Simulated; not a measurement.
**LiBr: the effect of functional**

Crystal: LiBr.

```
CELL_PARAMETERS angstrom
0.00000 2.78685 2.78685
2.78685 0.00000 2.78685
2.78685 2.78685 0.00000
ATOMIC_POSITIONS crystal
Br 0.50000 0.50000 0.50000
Li 0.00000 0.00000 0.00000
```

The cell isn't the ideal one: volume scaled by 1.04.

Alike in all runs:

* Program: an electronic-structure code
* Task: single point
* Potentials or basis: all-electron LAPW, scalar-relativistic
* Cutoff: 137 eV (chosen from the basis error)
* Basis error allowed: 0.001 eV/atom
* k mesh: 8 × 8 × 8
* Occupations: fermi-dirac, width 0.05 eV
* Spin: no spin polarisation

**Question.** One run gave: gap on the mesh 5.64 eV; pressure -1.3 GPa. Which functional did it use?
A. LDA
B. r2SCAN
C. PBEsol

**Answer.** B.

```tsv
functional	gap on the mesh (eV)	pressure (GPa)
LDA	4.48	-3.5
PBEsol	4.60	-2.1
r2SCAN	5.64	-1.3
```

Runs at the PBE level aren't shown here.

Run times: 3 timed runs behind this (inputs of 2 atoms) needed 1.9 to 2.9 s of wall time each, on one thread of Intel Xeon Platinum 8488C (Sapphire Rapids). The hosts were shared with other jobs. The program was a development build.
